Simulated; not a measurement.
**ZrTiN2: equation of state with PBEsol**

The system is ZrTiN2.

```xyz
4
Lattice="1.5739 0.9087 5.1182 -1.5739 0.9087 5.1182 0.0000 -1.8174 5.1182" Properties=species:S:1:pos:R:3 pbc="T T T"
Zr    0.0000    0.0000    7.6772
Ti    0.0000    0.0000    0.0000
N     0.0000    0.0000    3.9357
N     0.0000    0.0000   11.4187
```

The cell comes from a database or a generator and needn't be the stable form of this composition.

```yaml
Program: an electronic-structure code
Task: equation of state
Functional: PBEsol
Potentials_or_basis: all-electron LAPW, scalar-relativistic
Basis_error_allowed: 0.001 eV/atom
k_mesh: 10 × 10 × 10
Occupations: fermi-dirac, width 0.05 eV
Spin: no spin polarisation
```

* Equilibrium volume: 10.55 Å³/atom
* Bulk modulus at fixed shape and positions: 280 GPa
* Pressure derivative of the bulk modulus: 4.3

Energy against volume, from the lowest point:
| volume (Å³/atom) | energy (meV/atom) |
| --- | --- |
| 10.321 | 4.37 |
| 10.541 | 0.00 |
| 10.760 | 3.65 |
| 10.980 | 14.49 |
| 11.200 | 31.78 |
| 11.419 | 54.83 |
| 11.639 | 83.05 |

All runs of the series together: 3.9 min on 2 threads of Arm Neoverse V2 (shared host).

Caveat: the cell was scaled at fixed shape and fractional positions, which overstates the stiffness of a crystal with free parameters, most of all of layers and chains.
